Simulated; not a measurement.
# Troubleshooting: Mn3O4

The cell (14 atoms) is Mn3O4 as an experimental structure (space group I4_1/amd). Sizeable forces remain on the atoms, so the positions aren't those of the computed minimum. The computed pressure is over 10 GPa in size, so the cell is far from the computed equilibrium volume. Source: COD entry 1011262, which need not be the ambient phase.

Theory: development build ahead of 0.2.0, DFT, PBE, PAW, plane waves, scalar-relativistic.

```yaml
crystal:
  lattice:
    - [-2.881, 2.881, 4.7195]
    - [2.881, -2.881, 4.7195]
    - [2.881, 2.881, -4.7195]
  atoms:
    - { symbol: Mn, position: [0.0, 0.0, 0.0] }
    - { symbol: Mn, position: [0.75, 0.25, 0.5] }
    - { symbol: Mn, position: [0.375, 0.625, 0.75] }
    - { symbol: Mn, position: [0.375, 0.125, 0.75] }
    - { symbol: Mn, position: [0.875, 0.625, 0.25] }
    - { symbol: Mn, position: [0.375, 0.625, 0.25] }
    - { symbol: O, position: [0.625, 0.375, 0.25] }
    - { symbol: O, position: [0.125, 0.375, 0.25] }
    - { symbol: O, position: [0.125, 0.375, 0.75] }
    - { symbol: O, position: [0.125, 0.875, 0.75] }
    - { symbol: O, position: [0.125, 0.875, 0.25] }
    - { symbol: O, position: [0.625, 0.375, 0.75] }
    - { symbol: O, position: [0.625, 0.875, 0.75] }
    - { symbol: O, position: [0.625, 0.875, 0.25] }
hamiltonian:
  xc: pbe
  pseudopotentials: { kind: paw }
basis:
  ecutwfc: 420
kpoints:
  mp_grid: { grid: [3, 3, 4] }
scf:
  occupations: { method: gaussian, width: 0.1 }
  lower_state_search: "off"
  algorithm: density_mixing
  max_iter: 60
  mixing: { algorithm: anderson, ndim: 1, beta: 0.2, preconditioner: none }
output:
  forces: true
  stress: true
```

The starting density is a sum of atomic densities corrected by a trained network, so it is already close to self-consistency.

A semilocal functional without U tends to delocalise d and f electrons, and can give a metal where the real compound is an insulator. Spin is off, though the compound may be magnetic.

Command:
```sh
dft run input.yaml --threads 2 --pin off --max-ram 5120MiB --backend cpu --events-out ev --progress --plain --runs-dir out
```

Time: 65 s on 2 threads of Arm Neoverse V2 (shared host), peak memory 0.51 GiB.

```csv
iteration,Harris–Foulkes energy + 27926 (eV),density residual (eV)
1,0.0323,9.64e-01
2,-1.8972,1.26e+02
3,-99.6669,1.07e+03
4,-257.8386,1.79e+03
5,-240.7423,1.86e+03
6,-267.4599,1.79e+03
12,-267.6785,1.77e+03
17,-223.8048,1.77e+03
22,-267.5670,1.77e+03
28,-267.6808,1.77e+03
33,-223.7658,1.77e+03
39,-223.7569,1.77e+03
44,-267.6317,1.77e+03
49,-223.7610,1.77e+03
55,-223.7622,1.77e+03
56,-267.6293,1.77e+03
57,-223.7599,1.77e+03
58,-267.6016,1.77e+03
59,-223.8304,1.77e+03
60,-267.8323,1.77e+03
```

The run ends with: did not converge after 60 iterations: dr2 = 1.77e3 (threshold 1.00e-7), under the density mixer `anderson` [...]

What is the cause, and what cures it?

The run falls into a cycle of 2 steps and the residual stays around 2e+03 eV: the energy estimate swings by 44 eV, as each step overshoots and the next one undoes it. The setting at fault is “linear mixing, β 0.2, no preconditioner”: with the default settings (MSR1 mixing, preconditioner LDOS) the same cell converges in 10 iterations, with no gap on the k-mesh. The step is too long for the response of this metal; Kerker's filter doesn't cure it, so long-wavelength sloshing isn't the whole cause. Changes that cure it: a switch to direct minimisation allowed after 20 iterations, with a limit of 60 (27 iterations). No help: β lowered to 0.05 (cycles, last residual 4e+02 eV); β raised to 0.5 (cycles, last residual 2e+04 eV); Kerker preconditioner added (cycles, last residual 6e+02 eV).
